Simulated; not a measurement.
# TmSb (Fm-3m): further runs

The runs below take TmSb through relaxation of cell and atoms, with HSE03, HSEsol.

All numbers are computed with an electronic-structure code; they aren't measurements. Logs are shortened: lines on timing, memory, paths and dates and some standing lists are left out, and cuts for length are marked.

## Step 1: The structure

Symmetry: Fm-3m, No. 225, cubic system. Conventional cell: a = 6.105 Å, b = 6.105 Å, c = 6.105 Å, α = 90.00°, β = 90.00°, γ = 90.00°. Tm (site symmetry m-3m) is surrounded by 6 Sb at 3.05 Å. Sb (site symmetry m-3m) has 6 Tm at 3.05 Å as nearest neighbours.

## Step 2: Relaxation of cell and atoms, HSE03, collinear spin, ferromagnetic start

input.yaml reads:

```yaml
crystal:
  lattice:
    - [0.0, 3.0527, 3.0527]
    - [3.0527, 0.0, 3.0527]
    - [3.0527, 3.0527, 0.0]
  atoms:
    - { symbol: Tm, position: [0.5, 0.5, 0.5], spin: 2.0 }
    - { symbol: Sb, position: [0.0, 0.0, 0.0] }
hamiltonian:
  xc: { exchange: pbe, correlation: pbe, exx: { coeff: 0.25, omega: 0.3 } }
  pseudopotentials: { kind: paw }
magnetization:
  spin_polarized: true
kpoints:
  mp_grid: { grid: [4, 4, 4] }
scf:
  occupations: { method: fermi_dirac, width: 0.05 }
output:
  forces: true
  stress: true
relax:
  f_tol: 0.01
  max_steps: 40
  cell: { stress_tol: 0.05 }
```

Potentials or basis: built-in PAW.

Launch:

```sh
> dft run input.yaml --threads 2 --pin off --max-ram 5632MiB --backend cpu --events-out ev --progress --plain --runs-dir out
```

The program printed:

```text
Warning: RAYON_NUM_THREADS=2 ignored (pool sized by the plan → 2); use --threads N
Engine: dft, x86_64-unknown-linux-gnu
Pseudopotentials: kind: paw
Pseudopotential: Tm, paw, valence charge 23, recommended cutoff 420 eV (normal), Tm.paw
Pseudopotential: Sb, paw, valence charge 15, recommended cutoff 420 eV (normal), Sb.paw
Functional definition: unnamed
  parameter a_1 = 0.25
  parameter omega_1 = 0.3/angstrom
  exchange = pbe_x + (-a_1)*pbe_x_sr(omega_1) + a_1*exact_x_sr(omega_1)
  correlation = pbe_c
Crystal: 2 atoms, lattice volume = 56.896 Å³
Basis set: ecut = 420 eV, 1139 PW (Γ), exchange–correlation on 60×60×60 points (8 copies of the dense FFT grid, shifted against one another)
Bands: 24, of which v1, the nominal top of the filled ones, is band 19 counted from 1 (18 counted from 0)
Symmetry: 48 space group operations
Space group: Fm-3m (ITA 225), of the structure as read, at distance tolerance 3.8e-5 Å
Magnetic group: BNS 225.116 (UNI 1618), of the structure as read, at distance tolerance 3.8e-5 Å
k-points: 8 of 64
Non-local potential: Tm, projectors of the file, l = 0: 3, l = 1: 2, l = 2: 2, l = 3: 3
Non-local potential: Sb, projectors of the file, l = 0: 2, l = 1: 2, l = 2: 2, l = 3: 2
PAW form: soft (Blöchl's): semilocal exchange-correlation on the pseudo side does not see the compensation charge
PAW frozen core: Tm, regenerated for the run's functional, and the local potential with it (the file was generated under x = pbe(κ = 0.804, μ = 0.2195149727645171), c = pbe(β = 0.06672455060314922))
PAW frozen core: Sb, regenerated for the run's functional, and the local potential with it (the file was generated under x = pbe(κ = 0.804, μ = 0.2195149727645171), c = pbe(β = 0.06672455060314922))
PAW one-centre angular grid: Tm, 590 points (default); XC on 96 Gauss nodes
PAW one-centre angular grid: Sb, 590 points (default); XC on 64 Gauss nodes
Initial density: superposition of atomic densities (chi_scale 0.1, normalization cell, long waves kept (reshape's long-wave potential 0.00 eV rms))
Starting moments: Σ|m| = 2 μB on 1 of 2 sites
Initial wavefunctions: pseudopotential atomic-orbital guess
Functional: x = pbe(κ = 0.804, μ = 0.2195149727645171), c = pbe(β = 0.06672455060314922), warm-up for x = pbe(κ = 0.804, μ = 0.2195149727645171) + 0.25 (exact − pbe) at short range (hse, ω = 0.3 Å⁻¹), c = pbe(β = 0.06672455060314922)
iter 1 solved again at ethr=8.54e-2 eV; its pass at ethr=1.00e-1 eV (dr2=3.25e1 eV) is discarded
SCF iter   1: F=—  HF=-19401.055999 eV  |F-HF|=—  |Δ(HF+E_count)|=         —  Δρ=2.28e-1 (↑3.69e-2 ↓2.28e-1)  dr2=3.20e1  dr2_m=5.32e0  M=0.153 μB ∫|m|=0.153 μB  β_m=0.30  ethr=8.54e-2  ⟨swp⟩=2.0  Hψ=1698  notcnv=0
preconditioner: auto → none  [insulator: Δε(μ)=0.189 eV  Ē_g=16.076 eV  σ=0.050 eV  W_gap=0.60  n_scr=14 (ndim 8)  ℏωp=29.5 eV  f_vac=0.000  D(μ)=1.75/eV (n_scr^D=14)]
SCF iter   2: F=—  HF=-19438.316395 eV  |F-HF|=—  |Δ(HF+E_count)|=    3.73e1  Δρ=9.35e-1 (↑9.18e-1 ↓9.35e-1)  dr2=1.31e3  dr2_m=9.54e-2  M=1.143 μB ∫|m|=1.245 μB  β_m=0.30  ethr=8.43e-2  ⟨swp⟩=5.4  Hψ=1207  notcnv=0
preconditioner: auto → Kerker (q_TF=auto, 2.551 Å⁻¹)  [metal: Δε(μ)=0.018 eV  Ē_g=6.122 eV  σ=0.050 eV  W_gap=0.09  n_scr=14 (ndim 8)  ℏωp=22.0 eV  f_vac=0.000  D(μ)=6.28/eV (n_scr^D=64)]
spin=Collinear: Kerker preconditioning applied to the charge; magnetization (m = ρ↑ − ρ↓) channel mixes plain (no charge-response kernel on spin).
SCF iter   3: F=—  HF=-19398.968448 eV  |F-HF|=—  |Δ(HF+E_count)|=    3.93e1  Δρ=1.83e-1 (↑4.76e-2 ↓1.83e-1)  dr2=2.37e1  dr2_m=2.53e0  M=0.096 μB ∫|m|=0.103 μB  β_m=0.30  ethr=8.43e-2  ⟨swp⟩=4.9  Hψ=1182  notcnv=0
SCF iter   4: F=—  HF=-19398.845429 eV  |F-HF|=—  |Δ(HF+E_count)|=   1.23e-1  Δρ=2.05e-1 (↑4.57e-2 ↓2.05e-1)  dr2=1.29e1  dr2_m=8.01e0  M=2.192 μB ∫|m|=2.213 μB  β_m=1.00  ethr=6.24e-2  ⟨swp⟩=2.1  Hψ=771  notcnv=0
iter 5 solved again at ethr=2.85e-3 eV; its pass at ethr=3.39e-2 eV (dr2=1.08e0 eV) is discarded
SCF iter   5: F=—  HF=-19396.147582 eV  |F-HF|=—  |Δ(HF+E_count)|=    2.70e0  Δρ=6.46e-2 (↑6.46e-2 ↓1.83e-2)  dr2=1.18e0  dr2_m=8.50e-1  M=1.713 μB ∫|m|=1.715 μB  β_m=0.30  ethr=2.85e-3  ⟨swp⟩=2.3  Hψ=1554  notcnv=0
SCF iter   6: F=—  HF=-19396.944314 eV  |F-HF|=—  |Δ(HF+E_count)|=   7.97e-1  Δρ=1.38e-1 (↑5.06e-2 ↓1.38e-1)  dr2=3.55e0  dr2_m=4.59e0  M=0.838 μB ∫|m|=0.856 μB  β_m=0.30  ethr=2.85e-3  ⟨swp⟩=3.1  Hψ=834  notcnv=0
SCF iter   7: F=—  HF=-19397.362253 eV  |F-HF|=—  |Δ(HF+E_count)|=   4.18e-1  Δρ=2.60e-2 (↑2.25e-2 ↓2.60e-2)  dr2=1.07e0  dr2_m=2.66e-3  M=1.746 μB ∫|m|=1.747 μB  β_m=1.00  ethr=2.85e-3  ⟨swp⟩=2.9  Hψ=783  notcnv=0
SCF iter   8: F=—  HF=-19397.526423 eV  |F-HF|=—  |Δ(HF+E_count)|=   1.64e-1  Δρ=2.38e-2 (↑2.38e-2 ↓1.58e-2)  dr2=2.64e-2  dr2_m=2.03e-1  M=1.488 μB ∫|m|=1.492 μB  β_m=0.30  ethr=2.80e-3  ⟨swp⟩=2.0  Hψ=768  notcnv=0
SCF iter   9: F=—  HF=-19397.662465 eV  |F-HF|=—  |Δ(HF+E_count)|=   1.36e-1  Δρ=1.72e-2 (↑1.72e-2 ↓4.24e-3)  dr2=8.16e-2  dr2_m=5.60e-2  M=1.529 μB ∫|m|=1.534 μB  β_m=1.00  ethr=6.94e-5  ⟨swp⟩=4.2  Hψ=941  notcnv=0
SCF iter  10: F=—  HF=-19397.845831 eV  |F-HF|=—  |Δ(HF+E_count)|=   1.83e-1  Δρ=3.25e-2 (↑6.25e-3 ↓3.25e-2)  dr2=3.28e-1  dr2_m=1.66e-1  M=1.295 μB ∫|m|=1.300 μB  β_m=0.30  ethr=6.94e-5  ⟨swp⟩=4.2  Hψ=1163  notcnv=0
SCF iter  11: F=—  HF=-19397.783522 eV  |F-HF|=—  |Δ(HF+E_count)|=   6.23e-2  Δρ=1.34e-2 (↑2.04e-3 ↓1.34e-2)  dr2=9.63e-2  dr2_m=1.83e-2  M=1.535 μB ∫|m|=1.539 μB  β_m=1.00  ethr=6.94e-5  ⟨swp⟩=4.2  Hψ=1115  notcnv=0
SCF iter  12: F=—  HF=-19397.799891 eV  |F-HF|=—  |Δ(HF+E_count)|=   1.64e-2  Δρ=1.08e-2 (↑6.84e-3 ↓1.08e-2)  dr2=1.16e-1  dr2_m=2.46e-3  M=1.551 μB ∫|m|=1.556 μB  β_m=1.00  ethr=6.94e-5  ⟨swp⟩=2.0  Hψ=714  notcnv=0
SCF iter  13: F=—  HF=-19397.795845 eV  |F-HF|=—  |Δ(HF+E_count)|=   4.05e-3  Δρ=9.28e-3 (↑7.86e-3 ↓9.28e-3)  dr2=1.20e-1  dr2_m=4.52e-4  M=1.563 μB ∫|m|=1.567 μB  β_m=0.30  ethr=6.94e-5  ⟨swp⟩=2.0  Hψ=699  notcnv=0
[... 417 lines left out ...]
Frozen-core exchange: fock
SCF iter   1: F=—  HF=-19400.959993 eV  |F-HF|=—  |Δ(HF+E_count)|=         —  Δρ=1.68e-6 (↑2.37e-7 ↓1.68e-6)  dr2=1.36e-9  dr2_m=4.97e-10  M=1.307 μB ∫|m|=1.339 μB  β_m=0.30  ethr=1.57e-11  ⟨swp⟩=12.6  Hψ=1409  notcnv=0
preconditioner: auto → none  [insulator: Δε(μ)=0.233 eV  Ē_g=7.014 eV  σ=0.050 eV  W_gap=0.55  n_scr=14 (ndim 8)  ℏωp=20.9 eV  f_vac=0.000  D(μ)=2.73/eV (n_scr^D=14)]
SCF iter   2: F=—  HF=-19400.959993 eV  |F-HF|=—  |Δ(HF+E_count)|=  7.46e-10  Δρ=4.24e-6 (↑6.73e-7 ↓4.24e-6)  dr2=1.42e-8  dr2_m=2.20e-9  M=1.307 μB ∫|m|=1.339 μB  β_m=0.19  ethr=1.00e-12  ⟨swp⟩=4.2  Hψ=1040  notcnv=0  recentre
SCF iter   3: F=—  HF=-19400.959993 eV  |F-HF|=—  |Δ(HF+E_count)|=  6.11e-10  Δρ=6.11e-7 (↑1.43e-7 ↓6.11e-7)  dr2=1.76e-10  dr2_m=8.12e-11  M=1.307 μB ∫|m|=1.339 μB  β_m=0.35  ethr=1.00e-12  ⟨swp⟩=4.0  Hψ=988  notcnv=0
SCF iter   4: F=—  HF=-19400.959993 eV  |F-HF|=—  |Δ(HF+E_count)|=    0.00e0  Δρ=1.38e-6 (↑2.68e-7 ↓1.38e-6)  dr2=1.29e-9  dr2_m=3.00e-10  M=1.307 μB ∫|m|=1.339 μB  β_m=0.48  ethr=1.00e-12  ⟨swp⟩=3.9  Hψ=754  notcnv=0  recentre
SCF iter   5: F=—  HF=-19400.959993 eV  |F-HF|=—  |Δ(HF+E_count)|=  1.42e-10  Δρ=5.48e-7 (↑1.16e-7 ↓5.48e-7)  dr2=2.09e-10  dr2_m=4.45e-11  M=1.307 μB ∫|m|=1.339 μB  β_m=0.74  ethr=1.00e-12  ⟨swp⟩=2.6  Hψ=701  notcnv=0
SCF iter   6: F=—  HF=-19400.959993 eV  |F-HF|=—  |Δ(HF+E_count)|=  5.82e-11  Δρ=5.44e-7 (↑3.53e-8 ↓5.44e-7)  dr2=1.96e-10  dr2_m=3.92e-11  M=1.307 μB ∫|m|=1.339 μB  β_m=0.61  ethr=1.00e-12  ⟨swp⟩=2.9  Hψ=728  notcnv=0
SCF iter   7: F=—  HF=-19400.959993 eV  |F-HF|=—  |Δ(HF+E_count)|=  2.18e-11  Δρ=2.83e-7 (↑5.28e-8 ↓2.83e-7)  dr2=5.62e-11  dr2_m=7.89e-12  M=1.307 μB ∫|m|=1.339 μB  β_m=0.56  ethr=1.00e-12  ⟨swp⟩=2.1  Hψ=690  notcnv=0
SCF iter   8: F=-19400.959993 eV  HF=-19400.959993 eV  |F-HF|=3.64e-12  |Δ(HF+E_count)|=  1.46e-11  Δρ=8.87e-8 (↑3.16e-8 ↓8.87e-8)  dr2=6.44e-12  dr2_m=5.25e-13  M=1.307 μB ∫|m|=1.339 μB  ethr=1.00e-12  ⟨swp⟩=2.0  Hψ=689  notcnv=0
SCF 22 converged in 8 iterations: F = -19400.959993 eV  dr2 = 6.44e-12
  Residual-converged pass: ⟨swp⟩=4.9  Hψ=1317  notcnv=0  max |occ|·‖R‖ = 9.6e-9 eV (tolerance 1.0e-8 eV)  dr2=9.42e-12  dr2_m=6.16e-13  dr2_onsite=5.04e-12  max |Δocc| = 5.1e-13
hybrid outer 3: dexx = +8.121e-10 eV, tail = 2.89e-11 eV, Δε = 5.47e-5 eV (about 2.29e-5 eV left of the loop's levels)
this state was not tested for a lower state beside it, because the functional holds exact exchange (a hybrid, or Hartree-Fock), whose exchange loop this test does not read (fock_operator); the stability check (scf.self_checks: high) cannot read this state: a pseudopotential is PAW: the check reads norm-conserving sets alone
relax step   5: F+E_penalty+E_count = -19400.95999278 eV  Δ(F+E_penalty+E_count) = -2.425e-3 eV  max|allowed force component| = 5.128e-29 eV/Å  Δτ_max = 0.0000 Å  P = +0.026 GPa  Ω = 62.900 Å³  stress off target by 2.58e-2 GPa  SCF on the basis re-selected at this cell (its energy is not comparable with the rows above)  (33 SCF iters)
basis re-selected at this cell: Δ(F+E_penalty+E_count) = -2.425e-3 eV, ΔP = +0.010 GPa vs the last step (what re-selecting the basis moved, of the pressure what is left beyond the Pulay correction that the steps carried, after the strain that the cell walked since its last selection, with what the two solves' SCF thresholds leave and, on support functions, any second-order correction that the steps lacked; it is no measure of the basis error at this ecutwfc). This SCF's stress stands 2.58e-2 GPa from its target on what of the cell is left free (relax.cell.stress_tol is 5.00e-2 GPa) and its largest allowed force component is 5.13e-29 eV/Å (relax.f_tol is 1.00e-2 eV/Å): within both
hybrid SCF converged: 3 outer / 33 inner (+0 warm-up), last move |dexx| = 8.12e-10 eV, tail = 2.89e-11 eV
Magnetization: 1.3067 μB (19.6534 up, 18.3466 down)
Absolute magnetization: 1.3325 μB (∫|ρ↑−ρ↓|, with the PAW one-centre terms)
Spin contamination: 0.0584 ħ² per cell (⟨S²⟩ above its minimum at these occupations)
Per-site moments (μB) at R_I (Å): [(1.2734137158106664, 1.302061302848593), (0.018993897894272853, 1.302061302848593)]
Free energy (F): -19400.959993 eV
Frozen-core exchange: fock
Harris-Foulkes:  -19400.959993 eV  (|F-HF|=3.64e-12)
Internal energy: -19400.936473 eV  (E = F + TS)
E sigma→0 (E₀):  -19400.948233 eV
Entropy (-TS):   -0.023520 eV (-11.760 meV/atom)
Fermi energy:    9.439996 eV
--- Per-component energies (eV) ---
  E_band       = -233.966784
  E_kinetic    = 553.991329
  E_local      = -8008.238409  (includes V_loc(G=0)·N_el)
  E_nonlocal   = 1862.220322
  E_hartree    = 3442.609169
  E_xc         = -246.802802
  E_vxc        = -234.492924  (∫ρ·V_xc dr)
  E_exx        = -122.972892  (= α·E_x^exact, valence–valence)
  E_paw        = -12083.076932  (= ΣΔE_a)
  E_vpaw       = -1046.719873  (= ΣTr[D̂ρ^β])
  E_aug_tail   = -0.000014  (compensation charges beyond the density's cutoff)
  E_ewald      = -4800.131242
  E_core_change = 1.464999  (= ΣΔE_core)
  E_smearing   = -0.023520  (= −TS)
  E_closure    = -0.000001  (closes the sum)
  Σ components = -19400.959993   (vs F -19400.959993, Δ=0.00e0)
--- Forces (eV/Å), atoms counted from 1 ---
  atom   1  Tm     0.00000000    -0.00000000    -0.00000000
  atom   2  Sb    -0.00000000     0.00000000     0.00000000
  max |Σ_I F_I| component: 7.42e-29 eV/Å
--- Stress (GPa, compression-positive) ---
        0.025821       0.000000      -0.000000
        0.000000       0.025821      -0.000000
       -0.000000      -0.000000       0.025821
  P = ⅓ Tr σ = 0.0258 GPa (0.258 kbar)
--- Band table (eV; the first three rows and the last of 16) ---
  k-point 0 ↑: bands = ["-42.5137", "-20.3852", "-20.3852", "-20.3621", "-20.3621", "-20.3621", "-14.5506", "-14.5506", "-14.5506", "-0.7280", "6.0212", "7.1558", "7.1558", "7.1558", "7.2242", "7.2242", "7.2242", "10.8404", "10.8404", "10.8404", "12.6211"]
  k-point 1 ↑: bands = ["-42.5128", "-20.3871", "-20.3871", "-20.3616", "-20.3608", "-20.3608", "-14.5957", "-14.5479", "-14.5479", "-0.1008", "6.0289", "6.9906", "7.1942", "7.1942", "7.2092", "7.2092", "7.2249", "7.9194", "9.4276", "9.4276", "12.9200"]
  k-point 2 ↑: bands = ["-42.5119", "-20.3892", "-20.3892", "-20.3612", "-20.3594", "-20.3594", "-14.6400", "-14.5453", "-14.5453", "0.7707", "5.6228", "6.0382", "7.1941", "7.1941", "7.2254", "7.2625", "7.2625", "7.2694", "8.6116", "8.6116", "13.8466"]
  k-point 7 ↓: bands = ["-41.9117", "-20.3827", "-20.3801", "-20.3568", "-20.3568", "-20.3533", "-14.1875", "-14.1875", "-14.1593", "0.8097", "7.5150", "7.5691", "7.5691", "7.9050", "7.9050", "8.1704", "9.1575", "9.1575", "9.1816", "13.8171", "13.9190"]
  guard bands above this table: 3 of the run's 24 bands. The solve was not asked for them (output.publish_guard_bands: true or output.eigenvalues: true publishes all)
--- Relaxed structure (4 steps of the walk, 4 accepted, 1 SCFs on fresh bases) ---
  F+E_penalty+E_count = -19400.95999278 eV   max|allowed force component| = 5.128e-29 eV/Å   (the final SCF, on the basis selected at the relaxed cell)
  cell:  # Å, volume = 62.9003 Å³
    - [3.1846075205597433e-34, 3.1565122493299236, 3.1565122493299236]
    - [3.1565122493299227, -8.283954376654366e-34, 3.1565122493299236]
    - [3.1565122493299227, 3.1565122493299236, -5.863652661028959e-34]
  atoms:
    - { symbol: Tm, position: [0.5000000000000002, 0.5, 0.4999999999999999] }
    - { symbol: Sb, position: [1.8401073381436604e-35, -1.0514899075140103e-35, -6.046066968172744e-35] }
```

Run time: 2.6 min. Hardware: 2 threads of Intel Xeon Platinum 8375C at 2.90GHz (Ice Lake), shared host; peak memory 1 GiB.

What came out:

```
Free energy                            : -19400.9600 eV
Relaxed volume                         : 31.45 Å³/atom
Relaxed cell                           : a = 4.464 Å, b = 4.464 Å, c = 4.464 Å, α = 60.00°, β = 60.00°, γ = 60.00°
Space group after relaxing (to 0.05 Å) : Fm-3m (No. 225)
Energy gained by relaxing              : 43.7 meV/atom
Ionic steps                            : 5
Pressure after relaxing                : 0.0 GPa
Band gap on the k mesh                 : none (metal or under the smearing width)
Net moment                             : 1.31 μB per cell
Absolute moment                        : 1.33 μB per cell
Site moments                           : Tm +1.27; Sb +0.02 μB
```

Step by step:
```tsv
step	energy change (eV)	largest force (eV/Å)	volume (Å³)
1	0.0000	0.0000	56.90
2	-0.0723	0.0000	65.43
3	-0.0845	0.0000	63.30
4	-0.0849	0.0000	62.90
5	-0.0874	0.0000	62.90
```

Final structure:
```
Tm Sb
1.0
     0.00000    3.15651    3.15651
     3.15651    0.00000    3.15651
     3.15651    3.15651    0.00000
Tm Sb
1 1
Direct
  0.50000 0.50000 0.50000
  0.00000 0.00000 0.00000
```

Levels at points of the mesh, in eV from the Fermi level:
Spin up:
| k point | band 17 | band 18 | band 19 | band 20 | band 21 |
| --- | --- | --- | --- | --- | --- |
| (0.00, 0.00, 0.00) | -2.22 | 1.40 | 1.40 | 1.40 | 3.18 |
| (0.00, 0.00, -0.50) | -2.18 | -2.17 | -0.83 | -0.83 | 4.41 |
| (0.00, -0.50, -0.50) | -2.20 | -2.18 | -0.15 | -0.15 | 1.26 |
Spin down:
```csv
k point,band 16,band 17,band 18,band 19,band 20,band 21
"(0.00, 0.00, 0.00)",-0.58,1.67,1.67,1.67,3.29,3.29
"(0.00, 0.00, -0.50)",-0.80,-0.29,-0.27,-0.27,4.39,5.52
"(0.00, -0.50, -0.50)",-0.59,-0.29,0.22,0.22,1.33,3.49
```

Caveat: the k mesh is coarse (spacing up to 0.45 Å⁻¹), so the values aren't converged, least of all with exact exchange; the magnetic or orbital state may not be the lowest; the plane-wave basis is chosen anew once the cell has moved, so the energies of steps on either side of that aren't comparable; spin-orbit coupling is left out, which moves the levels of the heavy elements; the volume moved by +11 % from the deposited cell, more than functionals usually miss; the PAW data sets come from PBE, with cores solved anew for the run's functional, which leaves a small shift of forces and pressure. The state reached can hang on the start; a lower one may exist.

[end of part 1 of 2]
